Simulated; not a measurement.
Geometry optimisation: input, command and trajectory.

```yaml
crystal:
  lattice:
    - [3.0000878386, -5.1933510504, 0.0004926253]
    - [3.0000878386, 5.1933510504, 0.0004926253]
    - [-1.9524132734, 0.0, 5.9417320912]
  atoms:
    - { symbol: Al, position: [0.8334334617, 0.1665665383, 0.0] }
    - { symbol: Al, position: [0.1665665383, 0.8334334617, 0.0] }
    - { symbol: Cl, position: [0.0699101526, 0.4266131448, 0.7742167149] }
    - { symbol: Cl, position: [0.5733868552, 0.9300898474, 0.2257832851] }
    - { symbol: Cl, position: [0.9300898474, 0.5733868552, 0.2257832851] }
    - { symbol: Cl, position: [0.4266131448, 0.0699101526, 0.7742167149] }
    - { symbol: Cl, position: [0.2158837175, 0.2158837175, 0.2276004152] }
    - { symbol: Cl, position: [0.7841162825, 0.7841162825, 0.7723995848] }
basis:
  ecutwfc: 420
kpoints:
  mp_grid: { grid: [6, 6, 4] }
hamiltonian:
  xc: pbe
  dispersion: d3bj
scf:
  occupations: { method: gaussian, width: 0.02 }
output:
  forces: true
  stress: true
  eigenvalues: true
relax:
  adjacent_minimum: "off"
  f_tol: 0.01
  max_steps: 30
  cell: { stress_tol: 0.1, fix: [volume] }
```

```bash
dft run input.yaml --threads 2 --pin off --max-ram 5120MiB --backend cpu --events-out ev --progress --plain --runs-dir out
```

All numbers below come from DFT PBE+D3(BJ), scalar-relativistic, plane waves, PAW.

The volume is held at 1.03 times that of the relaxed cell.

Of 4 frames 3 are shown, positions in Å and forces in eV/Å; the SCF threshold varies from step to step. Steps run on the plane waves of an earlier cell, with a Pulay correction in the pressure. The basis is chosen afresh for the last frame, the zero of the energies, and at times for earlier ones too; energy and pressure step there, also at an unchanged geometry.

```xyz
8
Lattice="3.0001 -5.1934 0.0005 3.0001 5.1934 0.0005 -1.9524 0.0000 5.9417" Properties=species:S:1:pos:R:3:forces:R:3 pbc="T T T" step=1 free_energy_over_end_meV_per_atom=2.65 pressure_GPa=-1.65
Al    3.0001   -3.4633    0.0005    0.0000    0.0007    0.0000
Al    3.0001    3.4633    0.0005    0.0000   -0.0007    0.0000
Cl   -0.0220    1.8525    4.6004   -0.0659    0.1131    0.2019
Cl    4.0697    1.8525    1.3423    0.0659    0.1131   -0.2019
Cl    4.0697   -1.8525    1.3423    0.0659   -0.1131   -0.2019
Cl   -0.0220   -1.8525    4.6004   -0.0659   -0.1131    0.2019
Cl    0.8510    0.0000    1.3526   -0.1312    0.0000   -0.2057
Cl    3.1968    0.0000    4.5902    0.1312    0.0000    0.2057
8
Lattice="2.9919 -5.1792 0.0007 2.9919 5.1792 0.0007 -1.9468 0.0000 5.9741" Properties=species:S:1:pos:R:3:forces:R:3 pbc="T T T" step=2 free_energy_over_end_meV_per_atom=0.23 pressure_GPa=-0.69
Al    2.9919   -3.4535    0.0007    0.0000   -0.0019    0.0000
Al    2.9919    3.4535    0.0007    0.0000    0.0019    0.0000
Cl   -0.0253    1.8537    4.6468   -0.0138    0.0259    0.0128
Cl    4.0624    1.8537    1.3287    0.0138    0.0259   -0.0128
Cl    4.0624   -1.8537    1.3287    0.0138   -0.0259   -0.0128
Cl   -0.0253   -1.8537    4.6468   -0.0138   -0.0259    0.0128
Cl    0.8410    0.0000    1.3380   -0.0278    0.0000   -0.0172
Cl    3.1961    0.0000    4.6375    0.0278    0.0000    0.0172
8
Lattice="2.9823 -5.1622 0.0012 2.9823 5.1622 0.0012 -1.9394 0.0000 6.0128" Properties=species:S:1:pos:R:3:forces:R:3 pbc="T T T" step=4 free_energy_over_end_meV_per_atom=0.00 pressure_GPa=-0.39
Al    2.9823   -3.4422    0.0012    0.0000   -0.0006    0.0000
Al    2.9823    3.4422    0.0012    0.0000    0.0006    0.0000
Cl   -0.0255    1.8505    4.6818    0.0033   -0.0045    0.0022
Cl    4.0508    1.8505    1.3334   -0.0033   -0.0045   -0.0022
Cl    4.0508   -1.8505    1.3334   -0.0033    0.0045   -0.0022
Cl   -0.0255   -1.8505    4.6818    0.0033    0.0045    0.0022
Cl    0.8359    0.0000    1.3408    0.0062    0.0000   -0.0049
Cl    3.1893    0.0000    4.6744   -0.0062    0.0000    0.0049
```

It took 50 s on 2 threads of Intel(R) Xeon(R) Processor @ 2.70GHz (shared host), peak memory 0.61 GiB.